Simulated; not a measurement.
Input file:

```yaml
crystal:
  lattice:
    - [3.21, 0.0, 0.0]
    - [-1.605, 2.7799415461, 0.0]
    - [0.0, 0.0, 11.2]
  atoms:
    - { symbol: Ti, position: [0.3333333333, 0.6666666667, 0.099] }
    - { symbol: Ti, position: [0.6666666667, 0.3333333333, 0.599] }
    - { symbol: Ti, position: [0.3333333333, 0.6666666667, 0.401] }
    - { symbol: Ti, position: [0.6666666667, 0.3333333333, 0.901] }
    - { symbol: C, position: [0.0, 0.0, 0.0] }
    - { symbol: C, position: [0.0, 0.0, 0.5] }
    - { symbol: S, position: [0.6666666667, 0.3333333333, 0.25] }
    - { symbol: S, position: [0.3333333333, 0.6666666667, 0.75] }
basis:
  ecutwfc: 420
kpoints:
  mp_grid: { grid: [12, 12, 4] }
hamiltonian:
  xc: pbe
scf:
  occupations: { method: gaussian, width: 0.1 }
output:
  forces: true
  stress: true
  eigenvalues: true
  write_density: true
  write_potential: true
  elf: true
  volumetric_format: npy
relax:
  adjacent_minimum: "off"
  f_tol: 0.005
  max_steps: 80
  cell: { stress_tol: 0.05 }
```

Command:
```bash
dft run input.yaml --threads 2 --pin off --max-ram 5120MiB --backend cpu --events-out ev --progress --plain --runs-dir out
```

The calculation used DFT PBE, scalar-relativistic, plane waves, PAW.

From the run's log, abridged:

```
Pseudopotentials: kind: paw
Pseudopotential: Ti, paw, valence charge 12, recommended cutoff 420 eV (normal)
Pseudopotential: C, paw, valence charge 4, recommended cutoff 420 eV (normal)
Pseudopotential: S, paw, valence charge 6, recommended cutoff 420 eV (normal)
Functional definition: PBE
Crystal: 8 atoms, lattice volume = 99.944 Å³
Basis set: ecut = 420 eV, 1993 PW (Γ), exchange–correlation on 48×48×150 points (8 copies of the dense FFT grid, shifted against one another)
Bands: 42, of which v1, the nominal top of the filled ones, is band 34 counted from 1 (33 counted from 0)
Symmetry: 24 space group operations
Space group: P63/mmc (ITA 194), of the structure as read, at distance tolerance 4.6e-5 Å
k-points: 57 of 576
Initial density: superposition of atomic densities (neutral atoms: chi_scale 0, normalization atom), corrected by the library's trained network
Initial wavefunctions: pseudopotential atomic-orbital guess
Functional: x = pbe(κ = 0.804, μ = 0.21951497), c = pbe(β = 0.06672455)
SCF iter   1: F=—  HF=-12314.858678 eV  |F-HF|=—  |Δ(HF+E_count)|=         —  Δρ=1.84e-3  dr2=2.82e-3  ethr=1.77e-3  ⟨swp⟩=4.9  Hψ=9152  notcnv=0
SCF iter   2: F=—  HF=-12314.856716 eV  |F-HF|=—  |Δ(HF+E_count)|=   1.96e-3  Δρ=8.82e-4  dr2=4.47e-4  ethr=4.15e-6  ⟨swp⟩=2.2  Hψ=3769  notcnv=0
SCF iter   3: F=—  HF=-12314.857133 eV  |F-HF|=—  |Δ(HF+E_count)|=   4.17e-4  Δρ=2.84e-4  dr2=5.59e-5  ethr=6.57e-7  ⟨swp⟩=2.0  Hψ=3206  notcnv=0
SCF iter   4: F=—  HF=-12314.857173 eV  |F-HF|=—  |Δ(HF+E_count)|=   4.01e-5  Δρ=5.23e-5  dr2=6.21e-6  ethr=8.22e-8  ⟨swp⟩=2.0  Hψ=3295  notcnv=0
SCF iter   5: F=—  HF=-12314.857173 eV  |F-HF|=—  |Δ(HF+E_count)|=   1.63e-7  Δρ=1.63e-5  dr2=7.33e-7  ethr=9.14e-9  ⟨swp⟩=2.1  Hψ=3028  notcnv=0
SCF iter   6: F=-12314.857173 eV  HF=-12314.857173 eV  |F-HF|=2.36e-8  |Δ(HF+E_count)|=   1.31e-7  Δρ=5.35e-6  dr2=4.02e-8  ethr=1.47e-10  ⟨swp⟩=12.1  Hψ=15250  notcnv=0
SCF 1 converged in 6 iterations: F = -12314.857173 eV  dr2 = 4.02e-8
relax step   1: F+E_penalty+E_count = -12314.85717273 eV  Δ(F+E_penalty+E_count) = +0.000e0 eV  max|allowed force component| = 4.963e-2 eV/Å  Δτ_max = 0.0000 Å  P = +0.324 GPa  Ω = 99.944 Å³  (6 SCF iters, dr2 threshold 1.00e-7 eV, accepted)
Crystal: 8 atoms, lattice volume = 99.974 Å³
Basis set: ecut = 420 eV, 1981 PW (Γ), exchange–correlation on 48×48×150 points (8 copies of the dense FFT grid, shifted against one another)
Initial density: handed on by an earlier stage of this run
Initial wavefunctions: those handed on with the density
SCF iter   1: F=—  HF=-12314.856978 eV  |F-HF|=—  |Δ(HF+E_count)|=         —  Δρ=1.44e-3  dr2=5.38e-3  ethr=7.54e-6  ⟨swp⟩=2.2  Hψ=13266  notcnv=0
SCF iter   2: F=—  HF=-12314.856226 eV  |F-HF|=—  |Δ(HF+E_count)|=   7.52e-4  Δρ=7.96e-4  dr2=2.03e-3  ethr=7.54e-6  ⟨swp⟩=1.5  Hψ=2459  notcnv=0
SCF iter   3: F=—  HF=-12314.855739 eV  |F-HF|=—  |Δ(HF+E_count)|=   4.87e-4  Δρ=2.35e-4  dr2=2.14e-4  ethr=2.98e-6  ⟨swp⟩=2.0  Hψ=3058  notcnv=0
SCF iter   4: F=—  HF=-12314.855690 eV  |F-HF|=—  |Δ(HF+E_count)|=   4.91e-5  Δρ=9.90e-5  dr2=2.00e-5  ethr=3.14e-7  ⟨swp⟩=2.0  Hψ=3201  notcnv=0
SCF iter   5: F=—  HF=-12314.855686 eV  |F-HF|=—  |Δ(HF+E_count)|=   4.05e-6  Δρ=3.59e-5  dr2=1.77e-6  ethr=2.94e-8  ⟨swp⟩=2.0  Hψ=3238  notcnv=0
SCF iter   6: F=-12314.855686 eV  HF=-12314.855686 eV  |F-HF|=3.71e-8  |Δ(HF+E_count)|=   2.79e-7  Δρ=8.43e-6  dr2=9.72e-8  ethr=1.18e-9  ⟨swp⟩=10.4  Hψ=16077  notcnv=0
SCF 2 converged in 6 iterations: F = -12314.855686 eV  dr2 = 9.72e-8
relax step   2: F+E_penalty+E_count = -12314.85568570 eV  Δ(F+E_penalty+E_count) = +1.487e-3 eV  max|allowed force component| = 9.176e-2 eV/Å  Δτ_max = 0.0046 Å  P = -0.048 GPa  Ω = 99.974 Å³  energy of the carried Pulay correction = -2.125e-5 eV  (6 SCF iters, dr2 threshold 8.00e-7 eV, rejected (line search))
Crystal: 8 atoms, lattice volume = 100.028 Å³
Basis set: ecut = 420 eV, 1969 PW (Γ), exchange–correlation on 48×48×150 points (8 copies of the dense FFT grid, shifted against one another)
SCF iter   1: F=—  HF=-12314.860651 eV  |F-HF|=—  |Δ(HF+E_count)|=         —  Δρ=7.64e-4  dr2=1.48e-3  ethr=2.13e-6  ⟨swp⟩=2.2  Hψ=12244  notcnv=0
SCF iter   2: F=—  HF=-12314.860441 eV  |F-HF|=—  |Δ(HF+E_count)|=   2.10e-4  Δρ=4.25e-4  dr2=5.44e-4  ethr=2.13e-6  ⟨swp⟩=1.5  Hψ=2455  notcnv=0
SCF iter   3: F=—  HF=-12314.860301 eV  |F-HF|=—  |Δ(HF+E_count)|=   1.40e-4  Δρ=1.32e-4  dr2=6.88e-5  ethr=8.00e-7  ⟨swp⟩=2.0  Hψ=3024  notcnv=0
SCF iter   4: F=—  HF=-12314.860283 eV  |F-HF|=—  |Δ(HF+E_count)|=   1.77e-5  Δρ=5.38e-5  dr2=6.22e-6  ethr=1.01e-7  ⟨swp⟩=2.0  Hψ=3233  notcnv=0
SCF iter   5: F=—  HF=-12314.860287 eV  |F-HF|=—  |Δ(HF+E_count)|=   3.60e-6  Δρ=2.23e-5  dr2=5.79e-7  ethr=9.14e-9  ⟨swp⟩=2.0  Hψ=3233  notcnv=0
SCF iter   6: F=—  HF=-12314.860287 eV  |F-HF|=—  |Δ(HF+E_count)|=   1.12e-7  Δρ=5.03e-6  dr2=3.64e-8  ethr=8.51e-10  ⟨swp⟩=2.0  Hψ=3426  notcnv=0
SCF iter   7: F=—  HF=-12314.860287 eV  |F-HF|=—  |Δ(HF+E_count)|=   1.90e-9  Δρ=1.43e-6  dr2=2.17e-9  ethr=5.35e-11  ⟨swp⟩=2.0  Hψ=3429  notcnv=0
SCF iter   8: F=-12314.860287 eV  HF=-12314.860287 eV  |F-HF|=1.09e-11  |Δ(HF+E_count)|=  1.55e-10  Δρ=3.06e-7  dr2=7.10e-11  ethr=1.00e-12  ⟨swp⟩=4.9  Hψ=11984  notcnv=0
SCF 3 converged in 8 iterations: F = -12314.860287 eV  dr2 = 7.10e-11
relax step   3: F+E_penalty+E_count = -12314.86028692 eV  Δ(F+E_penalty+E_count) = -3.114e-3 eV  max|allowed force component| = 6.838e-3 eV/Å  Δτ_max = 0.0016 Å  P = +0.040 GPa  Ω = 100.028 Å³  energy of the carried Pulay correction = -5.899e-5 eV  (8 SCF iters, accepted)
Crystal: 8 atoms, lattice volume = 100.040 Å³
SCF iter   1: F=—  HF=-12314.860284 eV  |F-HF|=—  |Δ(HF+E_count)|=         —  Δρ=1.15e-4  dr2=2.97e-5  ethr=5.29e-8  ⟨swp⟩=2.1  Hψ=9754  notcnv=0
SCF iter   2: F=—  HF=-12314.860283 eV  |F-HF|=—  |Δ(HF+E_count)|=   3.90e-7  Δρ=5.20e-5  dr2=8.38e-6  ethr=4.36e-8  ⟨swp⟩=2.0  Hψ=2766  notcnv=0
SCF iter   3: F=—  HF=-12314.860276 eV  |F-HF|=—  |Δ(HF+E_count)|=   7.79e-6  Δρ=1.73e-5  dr2=1.44e-6  ethr=1.23e-8  ⟨swp⟩=2.0  Hψ=2861  notcnv=0
SCF iter   4: F=—  HF=-12314.860277 eV  |F-HF|=—  |Δ(HF+E_count)|=   1.06e-6  Δρ=6.73e-6  dr2=1.17e-7  ethr=2.11e-9  ⟨swp⟩=2.0  Hψ=3001  notcnv=0
SCF iter   5: F=—  HF=-12314.860277 eV  |F-HF|=—  |Δ(HF+E_count)|=   2.99e-8  Δρ=2.18e-6  dr2=5.57e-9  ethr=1.71e-10  ⟨swp⟩=2.0  Hψ=3268  notcnv=0
SCF iter   6: F=-12314.860277 eV  HF=-12314.860277 eV  |F-HF|=3.27e-11  |Δ(HF+E_count)|=  3.86e-10  Δρ=4.67e-7  dr2=2.80e-10  ethr=4.30e-12  ⟨swp⟩=6.9  Hψ=11552  notcnv=0
SCF 4 converged in 6 iterations: F = -12314.860277 eV  dr2 = 2.80e-10
relax step   4: F+E_penalty+E_count = -12314.86027669 eV  Δ(F+E_penalty+E_count) = +1.023e-5 eV  max|allowed force component| = 9.725e-3 eV/Å  Δτ_max = 0.0007 Å  P = +0.042 GPa  Ω = 100.040 Å³  energy of the carried Pulay correction = -6.751e-5 eV  (6 SCF iters, dr2 threshold 2.92e-9 eV, rejected (line search))
Crystal: 8 atoms, lattice volume = 100.050 Å³
SCF iter   1: F=—  HF=-12314.860283 eV  |F-HF|=—  |Δ(HF+E_count)|=         —  Δρ=9.77e-5  dr2=2.31e-5  ethr=4.07e-8  ⟨swp⟩=2.0  Hψ=9573  notcnv=0
SCF iter   2: F=—  HF=-12314.860282 eV  |F-HF|=—  |Δ(HF+E_count)|=   1.34e-6  Δρ=3.98e-5  dr2=6.03e-6  ethr=3.39e-8  ⟨swp⟩=2.0  Hψ=2935  notcnv=0
SCF iter   3: F=—  HF=-12314.860279 eV  |F-HF|=—  |Δ(HF+E_count)|=   2.73e-6  Δρ=1.41e-5  dr2=1.08e-6  ethr=8.87e-9  ⟨swp⟩=2.0  Hψ=2882  notcnv=0
SCF iter   4: F=—  HF=-12314.860279 eV  |F-HF|=—  |Δ(HF+E_count)|=   2.70e-7  Δρ=5.39e-6  dr2=9.07e-8  ethr=1.58e-9  ⟨swp⟩=2.0  Hψ=3007  notcnv=0
SCF iter   5: F=—  HF=-12314.860279 eV  |F-HF|=—  |Δ(HF+E_count)|=   2.40e-8  Δρ=1.85e-6  dr2=3.51e-9  ethr=1.33e-10  ⟨swp⟩=2.0  Hψ=3166  notcnv=0
SCF iter   6: F=—  HF=-12314.860279 eV  |F-HF|=—  |Δ(HF+E_count)|=  1.16e-10  Δρ=4.13e-7  dr2=2.19e-10  ethr=5.16e-12  ⟨swp⟩=2.0  Hψ=3383  notcnv=0
SCF iter   7: F=-12314.860279 eV  HF=-12314.860279 eV  |F-HF|=0.00e0  |Δ(HF+E_count)|=  1.46e-11  Δρ=9.28e-8  dr2=9.73e-12  ethr=1.00e-12  ⟨swp⟩=6.0  Hψ=10134  notcnv=0
SCF 5 converged in 7 iterations: F = -12314.860279 eV  dr2 = 9.73e-12
relax step   5: F+E_penalty+E_count = -12314.86027891 eV  Δ(F+E_penalty+E_count) = +8.004e-6 eV  max|allowed force component| = 1.156e-3 eV/Å  Δτ_max = 0.0003 Å  P = +0.008 GPa  Ω = 100.050 Å³  energy of the carried Pulay correction = -7.492e-5 eV  (7 SCF iters, accepted)
Basis set: ecut = 420 eV, 1969 PW (Γ), exchange–correlation on 48×48×160 points (8 copies of the dense FFT grid, shifted against one another)
Initial wavefunctions: pseudopotential atomic-orbital guess (no wavefunctions were taken with the density)
SCF iter   1: F=—  HF=-12314.860317 eV  |F-HF|=—  |Δ(HF+E_count)|=         —  Δρ=5.66e-5  dr2=7.97e-8  ethr=2.04e-8  ⟨swp⟩=3.9  Hψ=15820  notcnv=0
SCF iter   2: F=—  HF=-12314.860335 eV  |F-HF|=—  |Δ(HF+E_count)|=   1.77e-5  Δρ=2.88e-5  dr2=2.07e-8  ethr=1.17e-10  ⟨swp⟩=2.1  Hψ=3756  notcnv=0
SCF iter   3: F=—  HF=-12314.860338 eV  |F-HF|=—  |Δ(HF+E_count)|=   3.31e-6  Δρ=8.26e-7  dr2=3.36e-10  ethr=3.05e-11  ⟨swp⟩=2.0  Hψ=3188  notcnv=0
SCF iter   4: F=-12314.860338 eV  HF=-12314.860338 eV  |F-HF|=7.28e-11  |Δ(HF+E_count)|=  5.95e-10  Δρ=2.75e-7  dr2=1.78e-11  ethr=1.00e-12  ⟨swp⟩=2.0  Hψ=2891  notcnv=0
SCF iter   5: F=-12314.860338 eV  HF=-12314.860338 eV  |F-HF|=1.27e-11  |Δ(HF+E_count)|=  6.18e-11  Δρ=9.60e-8  dr2=3.04e-12  ethr=1.00e-12  ⟨swp⟩=1.0  Hψ=2394  notcnv=0
SCF iter   6: F=-12314.860338 eV  HF=-12314.860338 eV  |F-HF|=3.64e-12  |Δ(HF+E_count)|=  1.46e-11  Δρ=8.81e-9  dr2=1.24e-13  ethr=1.00e-12  ⟨swp⟩=1.0  Hψ=2394  notcnv=0
SCF iter   7: F=-12314.860338 eV  HF=-12314.860338 eV  |F-HF|=1.82e-12  |Δ(HF+E_count)|=  1.82e-12  Δρ=3.46e-9  dr2=2.31e-14  ethr=1.00e-12  ⟨swp⟩=1.0  Hψ=2394  notcnv=0
SCF iter   8: F=-12314.860338 eV  HF=-12314.860338 eV  |F-HF|=0.00e0  |Δ(HF+E_count)|=  1.82e-12  Δρ=1.20e-9  dr2=1.78e-15  ethr=1.00e-12  ⟨swp⟩=2.6  Hψ=6709  notcnv=0
SCF 6 converged in 8 iterations: F = -12314.860338 eV  dr2 = 1.78e-15
SCF converged after 8 iterations
Free energy (F): -12314.860338 eV
Harris-Foulkes:  -12314.860338 eV  (|F-HF|=0.00e0)
Internal energy: -12314.848567 eV  (E = F + TS)
E sigma→0 (E₀):  -12314.854452 eV
Entropy (-TS):   -0.011771 eV (-1.471 meV/atom)
Fermi energy:    14.293537 eV
--- Per-component energies (eV) ---
  E_band       = -487.542885
  E_kinetic    = 1491.952851
  E_local      = -3634.108187  (includes V_loc(G=0)·N_el)
  E_nonlocal   = 136.010356
  E_hartree    = 1507.566755
  E_xc         = -688.990950
  E_vxc        = -793.932774  (∫ρ·V_xc dr)
  E_paw        = -5586.746451  (= ΣΔE_a)
  E_vpaw       = -702.599156  (= ΣTr[D̂ρ^β])
  E_aug_tail   = 0.000515  (compensation charges beyond the density's cutoff)
  E_ewald      = -5540.533457
  E_smearing   = -0.011771  (= −TS)
--- Forces (eV/Å), atoms counted from 1 ---
  atom   1  Ti     0.00000000     0.00000000    -0.00116927
  atom   2  Ti     0.00000000     0.00000000    -0.00116927
  atom   3  Ti     0.00000000     0.00000000     0.00116927
  atom   4  Ti     0.00000000     0.00000000     0.00116927
  atom   5  C      0.00000000     0.00000000     0.00000000
  atom   6  C      0.00000000     0.00000000     0.00000000
  atom   7  S      0.00000000     0.00000000     0.00000000
  atom   8  S      0.00000000     0.00000000     0.00000000
--- Stress (GPa, compression-positive) ---
        0.006531       0.000000       0.000000
        0.000000       0.006531       0.000000
        0.000000       0.000000       0.014880
  P = ⅓ Tr σ = 0.0093 GPa (0.093 kbar)
--- Band table (eV; the first three rows and the last of 57) ---
  k-point 0: bands = ["-42.8932", "-42.8895", "-42.8260", "-42.8222", "-19.4105", "-19.3512", "-19.0790", "-19.0404", "-19.0404", "-19.0360", "-19.0360", "-19.0162", "-18.9823", "-18.9823", "-18.9778", "-18.9778", "-1.0076", "-0.8211", "2.7353", "3.4197", "7.1840", "9.4544", "9.6645", "10.6618", "10.6618", "11.2588", "11.2588", "12.0166", "12.0166", "12.4668", "13.6969", "13.6969", "14.0742", "14.2017", "14.2017", "14.3851", "14.3851", "15.1803", "15.1803", "15.2990", "15.7766", "15.7766"]
  k-point 1: bands = ["-42.8927", "-42.8901", "-42.8254", "-42.8227", "-19.4030", "-19.3615", "-19.0682", "-19.0398", "-19.0398", "-19.0367", "-19.0367", "-19.0242", "-18.9816", "-18.9816", "-18.9784", "-18.9784", "-0.9823", "-0.8506", "2.8259", "3.3063", "7.3945", "8.6953", "10.4635", "10.7154", "10.7154", "11.1010", "11.1010", "12.1004", "12.2708", "12.2708", "13.3497", "13.3497", "14.2364", "14.2364", "14.3232", "14.4061", "14.4061", "15.1289", "15.4896", "15.4896", "15.8696", "15.8696"]
  k-point 2: bands = ["-42.8914", "-42.8914", "-42.8241", "-42.8241", "-19.3836", "-19.3836", "-19.0449", "-19.0449", "-19.0383", "-19.0383", "-19.0383", "-19.0383", "-18.9800", "-18.9800", "-18.9800", "-18.9800", "-0.9186", "-0.9186", "3.0552", "3.0552", "7.9448", "7.9448", "10.8711", "10.8711", "10.8711", "10.8711", "11.3394", "11.3394", "12.7802", "12.7802", "12.7802", "12.7802", "14.3256", "14.3256", "14.3256", "14.3256", "14.7553", "14.7553", "16.0704", "16.0704", "16.0704", "16.0704"]
  k-point 56: bands = ["-42.8279", "-42.8279", "-42.8245", "-42.8245", "-19.2924", "-19.2924", "-19.2755", "-19.2755", "-19.2636", "-19.2636", "-19.1064", "-19.1064", "-19.0628", "-19.0628", "-19.0422", "-19.0422", "0.9089", "0.9089", "4.2627", "4.2627", "8.1750", "8.1750", "8.3679", "8.3679", "9.2236", "9.2236", "10.2388", "10.2388", "10.6325", "10.6325", "11.4865", "11.4865", "14.2189", "14.2189", "14.9315", "14.9315", "15.5475", "15.5475", "16.4156", "16.4156", "16.6268", "16.6268"]
--- Relaxed structure (5 steps of the walk, 3 accepted, 1 SCFs on fresh bases) ---
  F+E_penalty+E_count = -12314.86033814 eV   max|allowed force component| = 1.169e-3 eV/Å   (the final SCF, on the basis selected at the relaxed cell)
  cell:  # Å, volume = 100.0503 Å³
    - [3.20308372, 0.0, 0.0]
    - [-1.60154186, 2.77395187, 0.0]
    - [0.0, 0.0, 11.26033033]
  atoms:
    - { symbol: Ti, position: [0.33333333, 0.66666666, 0.09911635] }
    - { symbol: Ti, position: [0.66666666, 0.33333333, 0.59911635] }
    - { symbol: Ti, position: [0.33333333, 0.66666666, 0.40088364] }
    - { symbol: Ti, position: [0.66666666, 0.33333333, 0.90088364] }
    - { symbol: C, position: [0.0, 0.0, 0.0] }
    - { symbol: C, position: [0.0, 0.0, 0.5] }
    - { symbol: S, position: [0.66666666, 0.33333333, 0.25] }
    - { symbol: S, position: [0.33333333, 0.66666666, 0.75] }
```

The relaxation met its thresholds.

Time: 44 s on 2 threads of Arm Neoverse V2, on a shared host, peak memory 0.52 GiB.